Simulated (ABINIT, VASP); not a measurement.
# SiO2: equilibrium volume by level of theory

```
Si O
1.0
     4.91656    0.00000    0.00000
    -2.45828    4.25786    0.00000
     0.00000    0.00000    5.43163
Si O
3 6
Direct
  0.46880 0.00000 0.66667
  0.53120 0.53120 0.00000
  0.00000 0.46880 0.33333
  0.73144 0.14454 0.45218
  0.85546 0.58690 0.11885
  0.41310 0.26856 0.78551
  0.26856 0.41310 0.21449
  0.58690 0.85546 0.88115
  0.14454 0.73144 0.54782
```

The cell comes from a database or a generator and needn't be the stable form of this composition.

| rung | level | program and potentials | cutoff (eV) | k mesh | equilibrium volume (Å³/atom) | notes |
| --- | --- | --- | --- | --- | --- | --- |
| LDA | LDA | ABINIT, JTH PAW LDA v2.0 | 626 | 4 × 4 × 4 | 12.28 | - |
| LDA | LDA | VASP, LDA PAW files O, Si, 600 eV | 600 | 6 × 6 × 4 | 12.18 | - |
| GGA + dispersion | PBE+D3(BJ) | VASP, PBE PAW files O, Si, 600 eV | 600 | 6 × 6 × 4 | 12.58 | - |
| GGA | PBEsol | ABINIT, JTH PAW PBE v2.0 | 626 | 5 × 5 × 4 | 12.88 | potentials made for PBE |

Task: relaxation of cell and atoms. All rows: no spin polarisation. Meshes differ between rows, which moves values too. Meshes are those of the run's cell of 9 atoms unless a note names another. Relaxations start from the cell shown or near it and stop with a little pressure left. Runs on faulty files, with rough fits or with known faults for this quantity aren't shown. No row holds spin-orbit coupling.

By rung: LDA 12.18 to 12.28; GGA + dispersion 12.58; GGA 12.88 (Å³/atom).

Wall times with 9 atoms in the input: PBEsol cell relaxation in ABINIT, 11 min on 4 MPI ranks; LDA cell relaxation in ABINIT, 19 min on one thread. They ran on various Arm Neoverse and Intel Xeon processors. This isn't a like-for-like benchmark. The hosts were shared with other jobs.
